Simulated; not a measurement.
**A run on InSb that went wrong**

Intended: InSb, PBE, plane waves and PAW. The input:

```yaml
crystal:
  lattice:
    - [5.92042, 0.0, 0.0]
    - [0.0, 5.938004, 0.0]
    - [0.0, 0.0, 3.222499]
  atoms:
    - { symbol: In, position: [0.0, 0.0, 0.008805] }
    - { symbol: In, position: [0.5, 0.5, 0.991195] }
    - { symbol: Sb, position: [0.0, 0.5, 0.276997] }
    - { symbol: Sb, position: [0.5, 0.0, 0.723003] }
basis:
  ecutwfc: 420
kpoints:
  mp_grid: { grid: [8, 8, 14] }
  mesh: [4, 4, 4]
hamiltonian:
  xc: pbe
scf:
  occupations: { method: gaussian, width: 0.1 }
output:
  forces: true
  stress: true
  eigenvalues: true
```

Command:

```bash
dft run input.yaml --threads 1 --pin off --max-ram 2560MiB --backend cpu --events-out ev --progress --plain --runs-dir out
```

The program printed:

```text
Error: YAML parse error: error: line 15 column 3: unknown field `mesh`, expected one of mp_grid, list, band_path, initial_grid, further_shifts
  --> <input>:15:3
   |
13 | kpoints:
14 |   mp_grid: { grid: [8, 8, 14] }
15 |   mesh: [4, 4, 4]
   |   ^ unknown field `mesh`, expected one of mp_grid, list, band_path, initial_grid, further_shifts
16 | hamiltonian:
17 |   xc: pbe
   |
```

Question: What is wrong, and how is it cured?

Answer: The fault is a key that the program doesn't know. The parser takes only the keys that it knows. The cure is the key removed, its setting being given under the right name.

Mended input, as a difference:

```diff
 kpoints:
-  mesh: [4, 4, 4]
```

Result of the mended run: a largest force of 0.060 eV/Å, a pressure of 0.04 GPa.

The mended run took 46 s on 1 thread of Intel(R) Xeon(R) Processor @ 2.70GHz, with other jobs on the host, peak memory 0.76 GiB.

This form isn't the usual stable structure of the compound.